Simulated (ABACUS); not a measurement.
# SnS2 (Berndtite-2T) (P-3m1) in ABACUS: notebook

The runs below take SnS2 (Berndtite-2T) through single point, with PBE.

All numbers are computed with ABACUS 3.10.1; they aren't measurements. Logs are shortened: lines on timing, memory, paths and dates and some standing lists are left out, and cuts for length are marked.

## (1) The crystal as given

Symmetry: P-3m1, No. 164, trigonal system. Conventional cell: a = 3.639 Å, b = 3.639 Å, c = 5.868 Å, α = 90.00°, β = 90.00°, γ = 120.00°. Sn (site symmetry -3m) has 6 S at 2.56 Å as nearest neighbours. S (site symmetry 3m) is surrounded by 3 Sn at 2.56 Å.

## (2) Single point, PBE

Input file run_abacus.py:

```python
"""ABACUS run from a structure file: ASE reads it, the script writes STRU, KPT and INPUT."""
import re
import subprocess
import spglib
from ase import Atoms
from ase.io import read
from ase.units import Bohr

atoms = read("SnS2.cif")
cell, frac, numbers = spglib.standardize_cell((atoms.cell[:], atoms.get_scaled_positions(), atoms.numbers), to_primitive=True, symprec=1e-4)
atoms = Atoms(numbers=numbers, cell=cell, scaled_positions=frac, pbc=True)  # the primitive cell
atoms = atoms[(-atoms.numbers).argsort(kind="stable")]  # ABACUS lists atoms element by element
pseudo = {'Sn': 'Sn.upf', 'S': 'S.upf'}
orbital = {'Sn': 'Sn_confined-atom_8au_3s3p2d.orb', 'S': 'S_confined-atom_7au_2s2p1d.orb'}
magmoms = None
kmesh = [7, 7, 4]
params = {
    'suffix': 'SnS2',
    'calculation': 'scf',
    'basis_type': 'lcao',
    'pseudo_dir': './',
    'orbital_dir': './',
    'symmetry': 1,
    'dft_functional': 'pbe',
    'ecutwfc': 103,
    'pseudo_rcut': 10,
    'nspin': 1,
    'nbands': 27,
    'ks_solver': 'genelpa',
    'smearing_method': 'fd',
    'smearing_sigma': 0.00367493,
    'scf_thr': 1e-07,
    'scf_nmax': 100,
    'mixing_type': 'broyden',
    'mixing_beta': 0.7,
    'cal_force': 1,
    'cal_stress': 1,
    'out_mul': 1,
    'out_chg': 1,
    'out_pot': 2,
    'out_elf': 1,
}

symbols = atoms.get_chemical_symbols()
elements = list(dict.fromkeys(symbols))
lines = ["ATOMIC_SPECIES"] + [f"{e} {atoms.get_masses()[symbols.index(e)]:.4f} {pseudo[e]}" for e in elements]
if orbital:
    lines += ["", "NUMERICAL_ORBITAL"] + [orbital[e] for e in elements]
lines += ["", "LATTICE_CONSTANT", f"{1 / Bohr:.10f}", "", "LATTICE_VECTORS"]
lines += [" ".join(f"{x:.10f}" for x in v) for v in atoms.cell]
lines += ["", "ATOMIC_POSITIONS", "Direct"]
for e in elements:
    lines += ["", e, "0.0", str(symbols.count(e))]
    for i, p in enumerate(atoms.get_scaled_positions(wrap=False)):
        if symbols[i] == e:
            mag = "" if magmoms is None else " mag " + " ".join(str(x) for x in (magmoms[i] if isinstance(magmoms[i], list) else [magmoms[i]]))
            lines.append(" ".join(f"{x:.10f}" for x in p) + " 1 1 1" + mag)
open("STRU", "w").write("\n".join(lines) + "\n")
open("KPT", "w").write("K_POINTS\n0\nGamma\n%d %d %d 0 0 0\n" % tuple(kmesh))
open("INPUT", "w").write("INPUT_PARAMETERS\n" + "".join(f"{k:<20s}{v}\n" for k, v in params.items()))

done = subprocess.run(['mpirun', '-np', '4', 'abacus'])
if done.returncode:
    raise SystemExit(done.returncode)
log = open("OUT.SnS2/running_scf.log").read()
print("final energy (eV):", re.findall(r"FINAL_ETOT_IS (\S+)", log))
```

Input file SnS2.cif:

```cif
data_SnS2
_cell_length_a 3.63900000
_cell_length_b 3.63900000
_cell_length_c 5.86800000
_cell_angle_alpha 90.00000000
_cell_angle_beta 90.00000000
_cell_angle_gamma 120.00000000
_space_group_name_H-M_alt 'P-3m1'
_space_group_name_Hall '-P 3 2"'
_space_group_IT_number 164
loop_
_space_group_symop_operation_xyz
'x,y,z'
'-x,-y,-z'
'-y,x-y,z'
'y,-x+y,-z'
'-x+y,-x,z'
'x-y,x,-z'
'y,x,-z'
'-y,-x,z'
'x-y,-y,-z'
'-x+y,y,z'
'-x,-x+y,-z'
'x,x-y,z'
loop_
_atom_site_label
_atom_site_type_symbol
_atom_site_symmetry_multiplicity
_atom_site_Wyckoff_symbol
_atom_site_fract_x
_atom_site_fract_y
_atom_site_fract_z
_atom_site_occupancy
Sn1 Sn 1 a 0.0000000000 0.0000000000 0.0000000000 1
S1 S 2 d 0.6666666667 0.3333333333 0.7500000000 1
```

Potentials or basis: PseudoDojo NC SR 0.5 PBE stringent, DZP LCAO (the cutoffs set its grid).

Launch:

```console
OMP_NUM_THREADS=1 python run_abacus.py > log
```

running log:

```text
ABACUS v3.10.1

               Atomic-orbital Based Ab-initio Computation at UStc

 ------------------------------------------------------------------------------------

 READING GENERAL INFORMATION
                           global_out_dir = OUT.SnS2/
                           global_in_card = INPUT
                               pseudo_dir = ./
[... 8 lines left out ...]

 READING ATOM TYPE 1
                               atom label = Sn
                      L=0, number of zeta = 3
                      L=1, number of zeta = 3
                      L=2, number of zeta = 2
             number of atom for this type = 1

 READING ATOM TYPE 2
                               atom label = S
                      L=0, number of zeta = 2
                      L=1, number of zeta = 2
                      L=2, number of zeta = 1
             number of atom for this type = 2

                        TOTAL ATOM NUMBER = 3
DIRECT COORDINATES
    atom                   x                   y                   z     mag                  vx                  vy                  vz
taud_Sn1            0.0000000000        0.0000000000        0.0000000000  0.0000        0.0000000000        0.0000000000        0.0000000000
taud_S1            0.6666666667        0.3333333333        0.7500000000  0.0000        0.0000000000        0.0000000000        0.0000000000
taud_S2            0.3333333333        0.6666666667        0.2500000000  0.0000        0.0000000000        0.0000000000        0.0000000000

                          Volume (Bohr^3) = 454.131
                             Volume (A^3) = 67.2952

 Lattice vectors: (Cartesian coordinate: in unit of a_0)
               +3.639                  +0                  +0
              -1.8195            +3.15147                  +0
                   +0                  +0              +5.868
 Reciprocal vectors: (Cartesian coordinate: in unit of 2 pi/a_0)
            +0.274801           +0.158656                  -0
                   -0           +0.317313                  -0
                   +0                  -0           +0.170416
 The esolver type has been set to : ksdft_lcao

                PAO radial cut off (Bohr) = 10

 Read in pseudopotential file is Sn.upf
                     pseudopotential type = NC
          exchange-correlation functional = PBE
                 nonlocal core correction = 1
                        valence electrons = 22
                                     lmax = 2
                           number of zeta = 5
                     number of projectors = 6
                           L of projector = 0
[... 5 lines left out ...]
                PAO radial cut off (Bohr) = 10

 Read in pseudopotential file is S.upf
                     pseudopotential type = NC
          exchange-correlation functional = PBE
                 nonlocal core correction = 1
                        valence electrons = 6
                                     lmax = 2
                           number of zeta = 2
                     number of projectors = 6
                           L of projector = 0
                           L of projector = 0
                           L of projector = 1
                           L of projector = 1
                           L of projector = 2
                           L of projector = 2
     initial pseudo atomic orbital number = 21

 SETUP THE ELECTRONS NUMBER
            electron number of element Sn = 22
      total electron number of element Sn = 22
             electron number of element S = 6
       total electron number of element S = 12
            AUTOSET number of electrons:  = 34
                           occupied bands = 17
                                   NLOCAL = 48
                                   NBANDS = 27
                                   NBANDS = 27
                                   NLOCAL = 48

%%%%%%%%%%%%%%%%%%%%%%%%%%%%%%%%%%%%%%%%%%%%%%%%%%%%%%%%%%%%%%%%%%%%%%%%%%%%%%%%%%%%%%%%%%%%%%%%%%%%%%%%%%
 Warning: the number of valence electrons in pseudopotential > 4 for Sn: [Kr] 4d10 5s2 5p2
 Pseudopotentials with additional electrons can yield (more) accurate outcomes, but may be less efficient.
 If you're confident that your chosen pseudopotential is appropriate, you can safely ignore this warning.
%%%%%%%%%%%%%%%%%%%%%%%%%%%%%%%%%%%%%%%%%%%%%%%%%%%%%%%%%%%%%%%%%%%%%%%%%%%%%%%%%%%%%%%%%%%%%%%%%%%%%%%%%%

 SETUP THE PLANE WAVE BASIS
 energy cutoff for charge/potential (unit:Ry) = 412
[... 83 lines left out ...]
                                    ibrav = 4
                       right hand lattice = 1
(for k-lattice: )
                             BRAVAIS TYPE = 4
                     BRAVAIS LATTICE NAME = 04. Hexagonal cell
                                    ibrav = 4
                       right hand lattice = 1
                        ROTATION MATRICES = 24
                               nkstot_ibz = 28
K-POINTS REDUCTION ACCORDING TO SYMMETRY
     IBZ    DIRECT_X    DIRECT_Y    DIRECT_Z  WEIGHT  ibz2bz
       1  0.00000000  0.00000000  0.00000000  0.0051       0
       2 -0.14285714  0.14285714  0.00000000  0.0306       1
       3 -0.28571429  0.28571429  0.00000000  0.0306       2
       4 -0.42857143  0.42857143  0.00000000  0.0306       3
       5 -0.14285714  0.28571429  0.00000000  0.0306       8
       6 -0.28571429  0.42857143  0.00000000  0.0612       9
[... 20 lines left out ...]
      27  0.42857143  0.42857143  0.50000000  0.0306     108
      28  0.42857143  0.28571429  0.50000000  0.0306     114

                               nkstot now = 28
[... K-POINTS DIRECT COORDINATES: 28 rows ...]

           k-point number in this process = 28
       minimum distributed K point number = 28
[... stars of the k points ...]

[... K-POINTS CARTESIAN COORDINATES: 28 rows ...]

[... K-POINTS DIRECT COORDINATES: 28 rows ...]

 SETUP PLANE WAVES FOR WAVE FUNCTIONS
     energy cutoff for wavefunc (unit:Ry) = 103
              fft grid for wave functions = [ 45, 45, 72 ]
                    number of plane waves = 10119
                         number of sticks = 385

 PARALLEL PW FOR WAVE FUNCTIONS
     PROC   COLUMNS(POT)             PW
        1             97           2529
        2             96           2530
        3             96           2530
        4             96           2530
 --------------- sum -------------------
        4            385          10119

 SET NONLOCAL PSEUDOPOTENTIAL PROJECTORS
 SET NONLOCAL PSEUDOPOTENTIAL PROJECTORS
 max number of nonlocal projetors among all species is 6

 -------------------------------------------
 SELF-CONSISTENT
 -------------------------------------------

 SETUP SEARCHING RADIUS FOR PROGRAM TO SEARCH ADJACENT ATOMS
                  longest orb rcut (Bohr) = 8
   longest nonlocal projector rcut (Bohr) = 1.54
                     search radius (Bohr) = 19.1
              searching radius is (Bohr)) = 19.1
         searching radius unit is (Bohr)) = 1.89
                         PeriodicBoundary = 1
                        Radius(unit:lat0) = 10.1
                                   glayer = [ 5, 5, 3 ]
                             glayer_minus = [ 4, 4, 2 ]

Find the coordinate range of the input atom(unit:lat0).
                                  min_tau = [ -21.8, -12.6, -11.7 ]
                                  max_tau = [ 23.7, 14.7, 16.1 ]
                                BoxNumber = [ 9, 9, 5 ]

 SETUP EXTENDED REAL SPACE GRID FOR GRID INTEGRATION
                          real space grid = [ 45, 45, 72 ]
                 big cell numbers in grid = [ 9, 9, 24 ]
             meshcell numbers in big cell = [ 5, 5, 3 ]
                        extended fft grid = [ 13, 13, 18 ]
                dimension of extened grid = [ 36, 36, 61 ]
                            UnitCellTotal = 75
              Atom number in sub-FFT-grid = 3
    Local orbitals number in sub-FFT-grid = 48
                                ParaV.nnr = 20088
                                 init_chg = atomic

 LCAO ALGORITHM --------------- ION=   1  ELEC=   1--------------------------------

 Density error is 0.0544457793342
----------------------------------------------------------
     Energy           Rydberg                 eV
----------------------------------------------------------
 E_KohnSham     -487.1614069823      -6628.1709806559
 E_Harris       -491.9837967032      -6693.7829588376
 E_Fermi        0.5845716843         7.9535057963
----------------------------------------------------------
[... 80 lines left out ...]
 Density error is 5.55316955425e-08
----------------------------------------------------------
     Energy           Rydberg                 eV
----------------------------------------------------------
 E_KohnSham     -487.2009364269      -6628.7088063410
 E_KS(sigma->0) -487.2009364223      -6628.7088062792
 E_Harris       -487.2009358112      -6628.7087979652
 E_band         -58.8881922625       -801.2149596900
 E_one_elec     -397.8418872498      -5412.9165696713
 E_Hartree      200.5357127434       2728.4283458019
 E_xc           -66.6847172927       -907.2921247000
 E_Ewald        -223.2100446187      -3036.9284576480
 E_entropy(-TS) -0.0000000091        -0.0000001237
 E_descf        0.0000000000         0.0000000000
 E_exx          0.0000000000         0.0000000000
 E_Fermi        0.6137162284         8.3500376613
----------------------------------------------------------

 charge density convergence is achieved
 final etot is -6628.7088063 eV
 EFERMI = 8.3500376613 eV
The vacuum level is 13.359911441 eV

 STATE ENERGY(eV) AND OCCUPATIONS    NSPIN == 1
 1/28 kpoint (Cartesian) = 0.0000 0.0000 0.0000 (1999 pws)
       1       -121.572      0.0102041
       2       -77.3542      0.0102041
       3       -77.3542      0.0102041
       4       -77.3436      0.0102041
       5       -13.5971      0.0102041
       6       -13.5971      0.0102041
[... 164 lines left out ...]
      26        20.1211        0.00000
      27        21.9352        0.00000

[... levels at 22 further k points ...]

 correction force for each atom along direction 1 is -8.62273e-15
 correction force for each atom along direction 2 is 3.16876e-14
 correction force for each atom along direction 3 is 1.71356e-14
------------------------------------------------------------------------------------------
 TOTAL-FORCE (eV/Angstrom)
------------------------------------------------------------------------------------------
                       Sn1         0.0000000000         0.0000000000         0.0000000000
                        S1         0.0000000000         0.0000000000        -0.5839618562
                        S2         0.0000000000         0.0000000000         0.5839618562
------------------------------------------------------------------------------------------

----------------------------------------------------------------
 TOTAL-STRESS (KBAR)
----------------------------------------------------------------
        65.9108947994         0.0000000000         0.0000000000
        -0.0000000000        65.9108947983         0.0000000000
        -0.0000000000        -0.0000000000        61.3611505942
----------------------------------------------------------------
 TOTAL-PRESSURE: 64.394313 KBAR

 --------------------------------------------
 !FINAL_ETOT_IS -6628.7088063410346876 eV
 --------------------------------------------
```

It took 4.8 s on 4 MPI ranks of AMD EPYC 9R14 (Zen 4), shared host; peak memory 0.44 GiB.

What came out:

- Free energy: -6628.7088 eV
- Pressure: 6.4 GPa
- Largest force: 0.584 eV/Å
- Band gap on the k mesh: 1.35 eV, indirect (least direct gap 1.91 eV)
- Mulliken charges: Sn +0.70; S -0.35 e

Forces in eV/Å, atoms in the order of the input:
```
Sn   0.000  0.000  0.000
S    0.000  0.000 -0.584
S    0.000  0.000  0.584
```

Stress tensor (GPa, compression positive):
```
6.59 0.00 0.00
0.00 6.59 0.00
0.00 0.00 6.14
```

Caveat: the atomic orbitals were generated for these runs and aren't a published set; Mulliken charges move with the basis; spin-orbit coupling is left out, which moves the levels of the heavy elements; an odd mesh through Γ misses points on the zone boundary, where band edges often lie; this functional lacks dispersion, which binds the layers, so the pressure and a relaxed spacing across them are unreliable; the basis of atomic orbitals isn't converged, which shifts pressures, moduli and gaps.

## (3) Single point, PBE, spin-orbit coupling, no magnetisation

Input file INPUT:

```
INPUT_PARAMETERS
suffix              SnS2
calculation         scf
basis_type          lcao
pseudo_dir          ./
orbital_dir         ./
symmetry            0
dft_functional      pbe
ecutwfc             100
pseudo_rcut         10
nspin               4
nbands              46
ks_solver           genelpa
smearing_method     fd
smearing_sigma      0.00367493
scf_thr             1e-07
scf_nmax            100
mixing_type         broyden
mixing_beta         0.4
cal_force           1
cal_stress          1
noncolin            0
lspinorb            1
out_mul             1
out_chg             1
```

Input file STRU:

```
ATOMIC_SPECIES
Sn 118.7100 Sn.upf
S 32.0600 S.upf

NUMERICAL_ORBITAL
Sn_confined-atom_8au_2s2p2d.orb
S_confined-atom_7au_2s2p1d.orb

LATTICE_CONSTANT
6.8767133675

LATTICE_VECTORS
1.0000000000 0.0000000000 0.0000000000
-0.5000000000 0.8660254038 0.0000000000
0.0000000000 0.0000000000 1.6125309151

ATOMIC_POSITIONS
Cartesian

Sn
0.0
1
0.0000000000 0.0000000000 0.0000000000 1 1 1

S
0.0
2
0.5000000000 0.2886751346 1.2093981863 1 1 1
-0.0000000001 0.5773502692 0.4031327288 1 1 1
```

Input file KPT:

```
K_POINTS
0
Gamma
5 5 3 0 0 0
```

Potentials or basis: PseudoDojo NC FR 0.4 PBE standard, DZP LCAO (the cutoffs set its grid).

Launch:

```console
OMP_NUM_THREADS=1 mpirun -np 4 abacus > log
```

Run time: 11 s. Hardware: 4 MPI ranks of Intel Xeon 6975P-C (Granite Rapids), shared host; peak memory 0.64 GiB.

It converged, with:

- Free energy: -2744.5676 eV
- Pressure: 6.6 GPa
- Largest force: 0.577 eV/Å
- Band gap on the k mesh: 1.38 eV, indirect (least direct gap 1.92 eV)
- Mulliken charges: Sn +0.66; S -0.33 e

Forces on the atoms (eV/Å):
```
Sn   0.000  0.000  0.000
S    0.000  0.000 -0.577
S    0.000  0.000  0.577
```

Stress tensor (GPa, compression positive):
```
6.82 0.00 0.00
0.00 6.82 0.00
0.00 0.00 6.11
```

Levels at points of the mesh, in eV from the valence-band top:
```csv
k point,band 24,band 25,band 26,band 27,band 28,band 29
"(0.00, 0.00, 0.00)",-0.44,0.00,0.00,1.92,1.92,3.89
```

Caveat: the atomic orbitals were generated for these runs and aren't a published set; Mulliken charges move with the basis; an odd mesh through Γ misses points on the zone boundary, where band edges often lie; this functional lacks dispersion, which binds the layers, so the pressure and a relaxed spacing across them are unreliable; the basis of atomic orbitals isn't converged, which shifts pressures, moduli and gaps.
